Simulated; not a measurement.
# Ti2CuS4, relaxed

Aim: in Ti2CuS4, a database structure at a slightly changed volume, relax cell and atoms, then read levels, charges and fields where it ends.

All numbers below are computed with an electronic-structure code (DFT, PBE, collinear spin, plane waves, PAW).

### Step 1. The structure

The structure is cubic, space group Fd-3m (No. 227). Conventional cell: a = 9.926 Å, b = 9.926 Å, c = 9.926 Å, α = 90.00°, β = 90.00°, γ = 90.00°. Cu (site symmetry -43m) has 4 S at 2.24 Å as nearest neighbours. Ti (site symmetry -3m) has 6 S at 2.43 Å as nearest neighbours. S (site symmetry 3m) is surrounded by 1 Cu at 2.24 Å and 3 Ti at 2.43 Å.

Its coordinates follow in the input file.

The first density is read from a saved solution for the starting cell.

### Step 2. The relaxation

The input, input.yaml:

```yaml
crystal:
  lattice:
    - [0.0, 4.96297475, 4.96297475]
    - [4.96297475, 0.0, 4.96297475]
    - [4.96297475, 4.96297475, 0.0]
  atoms:
    - { symbol: Cu, position: [0.125, 0.125, 0.125] }
    - { symbol: Cu, position: [0.875, 0.875, 0.875] }
    - { symbol: Ti, position: [0.5, 0.5, 0.5] }
    - { symbol: Ti, position: [0.0, 0.5, 0.5] }
    - { symbol: Ti, position: [0.5, 0.5, 0.0] }
    - { symbol: Ti, position: [0.5, 0.0, 0.5] }
    - { symbol: S, position: [0.25525, 0.25525, 0.25525] }
    - { symbol: S, position: [0.26575, 0.74475, 0.74475] }
    - { symbol: S, position: [0.25525, 0.25525, 0.73425] }
    - { symbol: S, position: [0.74475, 0.26575, 0.74475] }
    - { symbol: S, position: [0.73425, 0.25525, 0.25525] }
    - { symbol: S, position: [0.74475, 0.74475, 0.74475] }
    - { symbol: S, position: [0.25525, 0.73425, 0.25525] }
    - { symbol: S, position: [0.74475, 0.74475, 0.26575] }
kpoints:
  mp_grid: { grid: [4, 4, 4], shift: [0, 0, 0] }
magnetization:
  spin_polarized: true
scf:
  occupations: { method: fermi_dirac }
  lower_state_search: "off"
hamiltonian:
  pseudopotentials: { kind: paw }
  xc: pbe
basis:
  ecutwfc: 420
  fft_grid_basis: typed
relax:
  max_steps: 40
  cell: { p_target: 0.0 }
  f_tol: 0.03
output:
  forces: true
  stress: true
  eigenvalues: true
  bader: true
  populations: true
  elf: true
  write_potential: true
  volumetric_format: npy
  dos:
    e_range: [-12, 8]
    de: 0.05
    projected: { site_lists: { Cu: [Cu], S: [S], Ti: [Ti] } }
checkpoint:
  read: saved_state
```

Run with:

```sh
$ dft run input.yaml --threads 2 --pin off --max-ram 4096MiB --backend cpu --events-out ev --progress --plain --runs-dir out
```

Before running it: what results should come out? Wanted: moves; energy gained; largest move; cell; volume; pressure at the end; character; Bader charges; moments.

**Answer**, as computed:

```
                                                 quantity                                                                      value
                                                    moves                                                                          3
                                            energy gained                                                               5.3 meV/atom
                                             largest move                                                                 0.01 Å (S)
                     space group (0.01 Å), before / after                                                              Fd-3m / Fd-3m
                                                     cell  a = 7.086 Å, b = 7.086 Å, c = 7.086 Å, α = 60.00°, β = 60.00°, γ = 60.00°
                                                   volume                                                     17.97 Å³/atom (+2.9 %)
                                      pressure at the end                                                                   0.00 GPa
           formation energy (elements from separate runs)                                                              -1.18 eV/atom
                                                character                                                                      metal
density of states, mean within 0.25 eV of the Fermi level                                                        7.4 per eV per cell
                                            Bader charges                                              Cu +0.57, Ti +1.70, S -0.99 e
                                                  moments                                                                       none
```

**Reading.** The volume grew by 2.9 %, and the largest move of an atom is 0.01 Å apart from the change of the cell; the energy fell by 5.3 meV per atom. With 48 symmetry operations imposed, the end may be a saddle point towards distortions that break them. It is a metal; within 0.25 eV of the Fermi level the density of states averages 7.4 per eV per cell, mostly Ti d (79 %) and S p (13 %). Set against separate runs on the elements (Cu fcc, Ti hcp, alpha-S8 (Fddd)), it forms at -1.18 eV per atom, a bound cell by that test. Ti loses most charge (+1.70 e on average) and S gains most (-0.99 e).

Keep in mind: an input typed no starting moments.

Cost: the run behind this (14 atoms in its input) took 69 s of wall time on 2 threads of Intel Xeon 6975P-C (Granite Rapids). The host was shared, so the time is rough. The program was a development build.
